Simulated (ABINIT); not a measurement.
# CuO (Tenorite): single point with PBE

Crystal: CuO (Tenorite).

```
Cu O
1.0
     2.34185   -1.71130    0.00000
     2.34185    1.71130    0.00000
    -0.85003    0.00000    5.05787
Cu O
2 2
Direct
  0.50000 0.00000 0.50000
  0.00000 0.50000 0.00000
  0.41840 0.58160 0.75000
  0.58160 0.41840 0.25000
```

* Program: ABINIT 10.8.3 (patched build)
* Task: single point
* Functional: PBE
* Potentials or basis: PseudoDojo NC SR PBE v0.4.1 standard
* Cutoff: 1143 eV
* k mesh: 8 × 8 × 4
* Occupations: fermi-dirac, width 0.05 eV
* Spin: no spin polarisation

```yaml
Largest_force: 0.287 eV/Å
Band_gap_on_the_k_mesh: none (metal or under the smearing width)
Valence_electrons_inside_the_program's_atomic_spheres: Cu 17.30; O 6.20
```

Forces on the atoms (eV/Å):
```
Cu   0.000  0.000  0.000
Cu   0.000  0.000  0.000
O    0.000 -0.287  0.000
O    0.000  0.287  0.000
```

Levels at points of the mesh, in eV from the Fermi level:
```csv
k point,band 22,band 23,band 24,band 25,band 26,band 27,band 28,band 29
"(0.00, 0.00, 0.00)",-2.15,-2.09,-1.60,0.20,0.92,1.68,5.98,8.08
"(0.50, 0.00, 0.00)",-1.54,-1.49,-1.35,-0.02,0.23,4.80,6.25,6.88
"(0.50, 0.50, 0.00)",-2.06,-1.65,-1.15,-0.62,1.04,3.28,7.03,8.44
"(0.00, 0.00, 0.50)",-2.17,-1.49,-1.49,0.22,0.22,3.88,3.88,11.63
"(0.50, 0.00, 0.50)",-2.08,-1.66,-1.54,-0.09,0.73,5.05,6.47,8.00
"(0.50, 0.50, 0.50)",-1.61,-1.25,-1.25,-0.43,-0.43,5.16,5.16,8.95
```

Run time: 5.1 min on 1 thread of Arm Neoverse V1, on a shared host, peak memory 0.19 GiB.

Caveat: the run has no spin polarisation; semilocal functionals often make such compounds metallic where correlation or magnetic order opens a gap, which also shifts bond lengths. With open d or f shells a metallic result of PBE can be an artefact of self-interaction; +U or a hybrid may open a gap.
